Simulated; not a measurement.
## TlBiS2 (R-3m)

These are results of DFT PBE, scalar-relativistic, plane waves, PAW, not measurements.

Settings: cutoff 420 eV, Γ-centred mesh 12×12×12 on the computed 4-atom cell, Gaussian smearing of 0.02 eV; no spin polarisation.

The structure is relaxed at this level of theory with its symmetry kept.

```cif
data_structure
_symmetry_space_group_name_H-M 'P 1'
_symmetry_Int_Tables_number 1
_cell_length_a 7.8243
_cell_length_b 7.8243
_cell_length_c 7.8243
_cell_angle_alpha 30.808
_cell_angle_beta 30.808
_cell_angle_gamma 30.808
_cell_volume 111.43
loop_
_atom_site_label
_atom_site_type_symbol
_atom_site_fract_x
_atom_site_fract_y
_atom_site_fract_z
_atom_site_occupancy
Tl1 Tl 0.50000 0.50000 0.50000 1
Bi1 Bi 0.00000 0.00000 0.00000 1
S1 S 0.26318 0.26318 0.26318 1
S2 S 0.73682 0.73682 0.73682 1
```

(1) Formation energy from the elements' standard states (uncorrected)?

(2) Kohn–Sham band gap?

(3) Löwdin character of the top 1 eV of the valence band?

(4) Löwdin character of the lowest 1 eV of the conduction band?

(5) Bader charges (e)?

Spin-orbit coupling is left out, which matters for the bands of heavy elements.

Answers

(1) -0.428 eV/atom.

(2) 0.50 eV.

(3) S 3p 75 %, Tl 6s 10 %.

(4) Bi 6p 39 %, Tl 6p 30 %, S 3p 13 %, S 3s 13 %.

(5) Tl (1 in the cell) 0.59, Bi (1 in the cell) 1.28, S (2 in the cell) -0.93.

Cost: 1 run of about 1.1 core-minutes, on Intel Xeon 6975P-C (Granite Rapids) (shared hosts).